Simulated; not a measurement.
# NiCl2: relaxing the atoms in a fixed cell

The start is NiCl2, a database structure at a slightly changed volume. Where does it settle when we relax the atoms in a fixed cell, and what is it like there?

Method: DFT, LDA, with U_eff = 5.34 eV on Ni d, collinear spin, plane waves, PAW.

### Step 1. The cell

Symmetry: R-3m, No. 166, trigonal system. The conventional cell has a = 3.475 Å, b = 3.475 Å, c = 17.361 Å, α = 90.00°, β = 90.00°, γ = 120.00°. Ni (site symmetry -3m) has 6 Cl at 2.42 Å as nearest neighbours. Cl (site symmetry 3m) is surrounded by 3 Ni at 2.42 Å.

Its coordinates follow in the input file.

It starts from an earlier solution of the starting cell (checkpoint.read).

### Step 2. The walk to rest

Input file input.yaml:

```yaml
crystal:
  lattice:
    - [0.0, 2.00638835, 11.57385916]
    - [3.47515099, 0.0, 0.0]
    - [0.0, -2.00637837, 5.78692958]
  atoms:
    - { symbol: Ni, position: [0.0, 0.0, 0.0] }
    - { symbol: Ni, position: [0.5, 0.5, 0.0] }
    - { symbol: Cl, position: [0.2551, 0.0, 0.2551] }
    - { symbol: Cl, position: [0.7551, 0.5, 0.2551] }
    - { symbol: Cl, position: [0.2449, 0.5, 0.7449] }
    - { symbol: Cl, position: [0.7449, 0.0, 0.7449] }
kpoints:
  mp_grid: { grid: [3, 5, 6], shift: [0, 0, 0] }
magnetization:
  spin_polarized: true
scf:
  occupations: { method: fermi_dirac, width: 0.067 }
  lower_state_search: "off"
hamiltonian:
  pseudopotentials: { kind: paw }
  xc: lda
  hubbard:
    projectors: all-electron-ortho-atomic
    sites: [{ species: Ni, l: d, u_eff: 5.34 }]
basis:
  ecutwfc: 420
  fft_grid_basis: typed
relax:
  max_steps: 80
  f_tol: 0.03
output:
  forces: true
  stress: true
  eigenvalues: true
  bader: true
  populations: true
  elf: true
  write_potential: true
  volumetric_format: npy
  dos:
    e_range: [-12, 8]
    de: 0.05
    projected: { site_lists: { Cl: [Cl], Ni: [Ni] } }
checkpoint:
  read: saved_state
```

Command:

```console
> dft run input.yaml --threads 2 --pin off --max-ram 4096MiB --backend cpu --events-out ev --progress --plain --runs-dir out
```

The program printed (excerpt; [...] marks lines left out):

```text
Warning: output.stress: scf.convergence.dr2_threshold = 1e-7 eV (the SCF's general default) is looser than the 6e-10 eV advised for a printed stress (1e-10 eV for each atom of the cell: 6). What an SCF threshold leaves in a stress goes as its square root, and in the free energy as the [...]
Warning: RAYON_NUM_THREADS=2 ignored (pool sized by the plan → 2); use --threads N
Ni: projections on atomic orbitals take those of the free atom [Ne] 3s2 3p6 3d8 4s2, of charge +0.00 (hamiltonian.pseudopotentials.projection_atoms); the dataset's partial waves leave at most 1.6e-6 of an orbital's norm unspanned inside its sphere
Cl: projections on atomic orbitals take those of the free atom [Ne] 3s2 3p5, of charge +0.00 (hamiltonian.pseudopotentials.projection_atoms); the dataset's partial waves leave at most 2.1e-7 of an orbital's norm unspanned inside its sphere
band count auto-derived: 40 (N_el = 64.0; filled up to band 32; 39 by the electrons, moments and atoms)
[...]
Pseudopotentials: kind: paw
Pseudopotential: Ni, paw, valence charge 18, recommended cutoff 420 eV (normal), Ni.paw
Pseudopotential: Cl, paw, valence charge 7, recommended cutoff 420 eV (normal), Cl.paw
Functional definition: SPW92
[...]
Crystal: 6 atoms, lattice volume = 121.048 Å³
Basis set: ecut = 420 eV, 2361 PW (Γ)
Bands: 40, of which v1, the nominal top of the filled ones, is band 32 counted from 1 (31 counted from 0)
Symmetry: 8 space group operations
Space group: R-3m (ITA 166), of the structure as read, at distance tolerance 4.9e-5 Å
k-points: 30 of 90
[...]
SCF iter   1: F=—  HF=-15722.740355 eV  |F-HF|=—  |Δ(HF+E_count)|=         —  Δρ=2.72e-2 (↑7.10e-3 ↓2.72e-2)  dr2=4.78e-2  dr2_m=2.70e-1  M=4.000 μB ∫|m|=4.056 μB  β_m=0.30  ethr=7.35e-5  ⟨swp⟩=2.1  Hψ=12961  notcnv=0
[...]
spin=Collinear: Resta preconditioning applied to the charge; magnetization (m = ρ↑ − ρ↓) channel mixes plain (no charge-response kernel on spin).
[...]
relax step   1: F+E_penalty+E_count = -15723.61270243 eV  Δ(F+E_penalty+E_count) = +0.000e0 eV  max|allowed force component| = 6.815e-1 eV/Å  Δτ_max = 0.0000 Å  (11 SCF iters, accepted)
[...]
spin=Collinear: Resta preconditioning applied to the charge; magnetization (m = ρ↑ − ρ↓) channel mixes plain (no charge-response kernel on spin).
[...]
SCF iter   5: F=—  HF=-15723.726296 eV  |F-HF|=—  |Δ(HF+E_count)|=   8.59e-6  Δρ=2.22e-4 (↑6.20e-5 ↓2.22e-4)  dr2=2.90e-5  dr2_m=1.23e-5  M=4.000 μB ∫|m|=4.053 μB  β_m=0.81  ethr=8.24e-7  ⟨swp⟩=2.0  Hψ=3320  notcnv=0  defer=106
```

### Step 3. The log goes on

The log, continued (excerpt; [...] marks lines left out):

```text
SCF iter   6: F=—  HF=-15723.726350 eV  |F-HF|=—  |Δ(HF+E_count)|=   5.38e-5  Δρ=1.22e-4 (↑5.85e-5 ↓1.22e-4)  dr2=1.61e-5  dr2_m=2.64e-6  M=4.000 μB ∫|m|=4.053 μB  β_m=0.86  ethr=4.54e-8  ⟨swp⟩=15.4  Hψ=22527  notcnv=0
[...]
relax step   2: F+E_penalty+E_count = -15723.72635649 eV  Δ(F+E_penalty+E_count) = -1.137e-1 eV  max|allowed force component| = 1.040e-1 eV/Å  Δτ_max = 0.0712 Å  (7 SCF iters, dr2 threshold 2.90e-5 eV, accepted)
[...]
relax step   3: F+E_penalty+E_count = -15723.72885505 eV  Δ(F+E_penalty+E_count) = -2.499e-3 eV  max|allowed force component| = 1.174e-3 eV/Å  Δτ_max = 0.0121 Å  (7 SCF iters, accepted)
SCF converged after 7 iterations
Magnetization: 4.0000 μB (34.0000 up, 30.0000 down)
Absolute magnetization: 4.0498 μB (∫|ρ↑−ρ↓|, with the PAW one-centre terms)
Spin contamination: 0.0048 ħ² per cell (⟨S²⟩ above its minimum at these occupations)
[...]
    - { symbol: Cl, position: [0.7598885287515142, 0.5, 0.25991252504084095] }
    - { symbol: Cl, position: [0.24011147124848572, 0.5, 0.740087474959159] }
    - { symbol: Cl, position: [0.7401114712484858, -1.3891089858449175e-36, 0.7400874749591592] }
--- Löwdin populations: 6 sites ---
  site symbol       q [e]    m [muB]
     0     Ni     17.0228     1.5173
     1     Ni     17.0228     1.5173
     2     Cl      7.3989     0.2419
     3     Cl      7.3989     0.2419
     4     Cl      7.3989     0.2419
     5     Cl      7.3989     0.2419
  spilling = 0.005606 (of n_electrons = 64.000000)
--- Bader charges: 6 sites ---
  site symbol  charge [e]  shift [e]    m [muB]
     0     Ni      0.9740     0.0007     1.5682
     1     Ni      0.9740     0.0007     1.5682
     2     Cl     -0.4870     0.0004     0.2159
     3     Cl     -0.4870     0.0004     0.2159
     4     Cl     -0.4870     0.0004     0.2159
     5     Cl     -0.4870     0.0004     0.2159
  estimated error of the sums over rays = 5.2e-4 e
```

Run time: 63 s. Hardware: 2 threads of Arm Neoverse V1, shared host; peak memory 0.61 GiB.

Step by step:

| step | energy from step 1 (eV/cell) | largest force component (eV/Å) |
| --- | --- | --- |
| 1 | 0.0000 | 0.6815 |
| 2 | -0.1137 | 0.1040 |
| 3 | -0.1162 | 0.0012 |

Step 1 is the start.

The largest move, 0.08 Å, is shared by several atoms, Cl5 among them.

### Step 4. States by energy

States per cell by energy window, from dos.tsv and pdos.tsv (tetrahedra; eV from the Fermi level):

| from | to | total | up | down | Cl p | Ni d |
| --- | --- | --- | --- | --- | --- | --- |
| -5.5 | -5.0 | 3.65 | 1.94 | 1.72 | 1.24 | 2.26 |
| -5.0 | -4.5 | 3.62 | 1.53 | 2.08 | 1.37 | 2.00 |
| -4.5 | -4.0 | 2.65 | 1.41 | 1.25 | 1.10 | 1.40 |
| -4.0 | -3.5 | 3.60 | 0.99 | 2.61 | 1.87 | 1.57 |
| -3.5 | -3.0 | 4.51 | 1.75 | 2.76 | 3.24 | 1.17 |
| -3.0 | -2.5 | 4.35 | 1.39 | 2.96 | 3.39 | 0.90 |
| -2.5 | -2.0 | 2.88 | 0.86 | 2.02 | 2.49 | 0.36 |
| -2.0 | -1.5 | 2.67 | 1.94 | 0.73 | 2.36 | 0.28 |
| -1.5 | -1.0 | 2.11 | 2.11 | 0.00 | 1.84 | 0.25 |
| -1.0 | -0.5 | 0.00 | 0.00 | 0.00 | 0.00 | 0.00 |
| -0.5 | 0.0 | 0.00 | 0.00 | 0.00 | 0.00 | 0.00 |
| 0.0 | 0.5 | 0.00 | 0.00 | 0.00 | 0.00 | 0.00 |
| 0.5 | 1.0 | 0.00 | 0.00 | 0.00 | 0.00 | 0.00 |
| 1.0 | 1.5 | 2.63 | 0.00 | 2.63 | 0.57 | 1.99 |
| 1.5 | 2.0 | 1.37 | 0.00 | 1.37 | 0.36 | 0.99 |
| 2.0 | 2.5 | 0.00 | 0.00 | 0.00 | 0.00 | 0.00 |
| 2.5 | 3.0 | 0.00 | 0.00 | 0.00 | 0.00 | 0.00 |
| 3.0 | 3.5 | 0.00 | 0.00 | 0.00 | 0.00 | 0.00 |

On the mesh the valence top lies at -1.10 eV and the conduction bottom at 1.14 eV on this scale.

### Step 5. Populations, charges, moments

Gathered by element (positive charge: electrons given up): Löwdin charges also hold the electrons that the projection spills.

| element | atoms | Bader charge (e) | Bader volume (Å³) | Löwdin charge (e) | Bader moment, size (μB) |
| --- | --- | --- | --- | --- | --- |
| Ni | 2 | +0.97 | 10.3 | +0.98 | 1.57 |
| Cl | 4 | -0.49 | 25.1 | -0.40 | 0.22 |

The Löwdin projection spills 0.6 % of the electrons and depends on the orbitals chosen; where it disagrees with Bader's partition, neither is an observable.

Eigenvalues of the corrected shells' occupation matrices:

| atom | shell | spin | eigenvalues |
| --- | --- | --- | --- |
| Ni1 | d | up | 1.00 1.00 1.00 1.00 1.00 |
| Ni1 | d | down | 0.23 0.23 0.99 0.99 0.99 |
| Ni2 | d | up | 1.00 1.00 1.00 1.00 1.00 |
| Ni2 | d | down | 0.23 0.23 0.99 0.99 0.99 |

The main site moments: Ni1 up, Ni2 up.

### Step 6. Maps of the fields

Maps in the plane spanned by b and c at height 0.260 along a (axes of the input's cell), one cell: b runs left to right (11 points from zero), c bottom to top (19 points), 90° apart. These are the smooth PAW fields, not the true ones near the nuclei.

Valence density. Ten steps from '0' (0.00 e/Å³) to '9' (1.86 e/Å³), finer at the low end (step k begins (100^(k/10) - 1)/99 of the way up):
```
11123333211
11245555421
22457887542
23579999753
34689889864
34689779864
34579999754
34568888654
44456666544
55444554445
77654444567
99864444689
99975445799
09975335799
89975335799
99864224689
77642112467
54321111234
22221111222
```

ELF. Ten even steps from '0' (0.01) to '9' (0.91):
```
00002442000
00158998510
00589999850
01799999971
02798558972
02798448972
01689889861
00278998720
00025665200
32101111012
87521001257
99862002689
68984114898
26995005996
68995005998
99984004899
99861001689
87510000157
21000000001
```

Atoms within 0.2 Å of the plane, in fractions of b and c: Cl at (0.00, 0.26), Cl at (0.50, 0.74).

### Step 7. Summary of results

| quantity | value |
| --- | --- |
| moves | 2 |
| energy gained | 19.4 meV/atom |
| largest move | 0.08 Å (Cl) |
| space group (0.01 Å), before / after | R-3m / R-3m |
| pressure left in the fixed cell | -2.3 GPa |
| gap (mesh) | 2.25 eV, between the spins |
| least direct gap | 2.85 eV |
| gap on the mesh, spin up / down | 5.06 / 2.70 eV |
| Bader charges | Ni +0.97, Cl -0.49 e |
| net moment | 4.00 μB per cell |
| largest moment | 1.57 μB on Ni (Bader basin) |

**Reading.** In the fixed cell the largest move of an atom is 0.08 Å; the energy fell by 19.4 meV per atom. The fixed cell still holds a mean pressure of -2.3 GPa, so it would shrink if let free. With 8 symmetry operations imposed, the end may be a saddle point towards distortions that break them. The levels show a gap of 2.25 eV, with the least direct gap at 2.85 eV; within 0.7 eV of the edges the states project mainly on Cl p (88 %) below and Ni d (75 %) and Cl p (23 %) above. The moments, up to 1.57 μB on Ni, are parallel: the net moment is 4.00 μB per cell against 4.05 μB of absolute spin density. By Bader's partition Ni gives up most (+0.97 e) and Cl takes most (-0.49 e).

Keep in mind: one start, so the state may not be the lowest; gaps of Fe, Co and Ni magnets can come out low on these datasets; the SCF threshold is loose for a stress.
